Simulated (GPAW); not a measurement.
Runs of GPAW 26.7.0 on MnRh. The structure is cubic, space group Pm-3m (No. 221). The conventional cell has a = 3.044 Å, b = 3.044 Å, c = 3.044 Å, α = 90.00°, β = 90.00°, γ = 90.00°. Rh (site symmetry m-3m) is surrounded by 8 Mn at 2.64 Å. Around Mn (site symmetry m-3m) lie 8 Rh at 2.64 Å. 

```csv
task,level,potentials or basis,cell,optimizer,fmax,max steps,convergence,ranks,gap on the mesh (eV),pressure (GPa),moment (μB),relaxed volume (Å³/atom)
relaxation of cell and atoms,PBEsol+D4,"PAW data sets generated in the run's folder for this functional, pw",relaxed,BFGS,0.02 eV/Å,60,density=1e-05 forces=0.0001,-,none,0.0,4.01,13.24
relaxation of cell and atoms,PBEsol+D3(BJ),"PAW data sets generated in the run's folder for this functional, pw",relaxed,BFGS,0.02 eV/Å,60,density=1e-05 forces=0.0001,-,none,0.0,(c),(a)
relaxation of cell and atoms,PBEsol+D3(BJ)+ATM,"PAW data sets generated in the run's folder for this functional, pw",relaxed,BFGS,0.02 eV/Å,60,density=1e-05 forces=0.0001,-,none,0.0,4.01,13.21
relaxation of cell and atoms,PBEsol,"PAW data sets generated in the run's folder for this functional, pw",relaxed,BFGS,0.02 eV/Å,60,density=1e-05 forces=0.0001,-,none,0.0,(b),13.46
relaxation of cell and atoms,PBEsol+D3,"PAW data sets generated in the run's folder for this functional, pw",relaxed,BFGS,0.02 eV/Å,60,density=1e-05 forces=0.0001,-,none,0.0,4.00,13.13
single point,PBE,"GPAW PAW data sets (gpaw-data 1.2.1), pw",as given,-,-,-,-,-,none,-0.8,4.08,-
```

Alike in all rows: spin collinear, ferromagnetic start; k mesh 9 × 9 × 9; cutoff (eV) 600; smearing fermi-dirac 0.05 eV.

**Question.** Fill in the values left out.

**Answer.** (a) 13.12; (b) 4.03; (c) 3.99.

Caveats: each step starts from the last one's moments, so a moment once lost doesn't come back (some runs); the real-space grid changes only in steps as the cell moves (some runs); pairwise dispersion overbinds metals, which lowers pressure and volume (some runs).

A k mesh can miss the band edges, and the runs leave out spin-orbit coupling on Rh.

A gap of «none» marks a metal or a gap under the smearing width.

Run times: 6 timed runs behind this (inputs of 2 atoms) took 54 s to 2.4 min of wall time each (median 2.3 min), on one thread of Arm Neoverse V1 or Arm Neoverse V2. Among them: PBE single point, 54 s; PBEsol cell relaxation, 2.2 min; PBEsol+D3(BJ) cell relaxation, 2.3 min; PBEsol+D4 cell relaxation, 2.3 min; PBEsol+D3 cell relaxation, 2.3 min. Each time covers all that its run computed. The hosts were shared, so the times are rough.
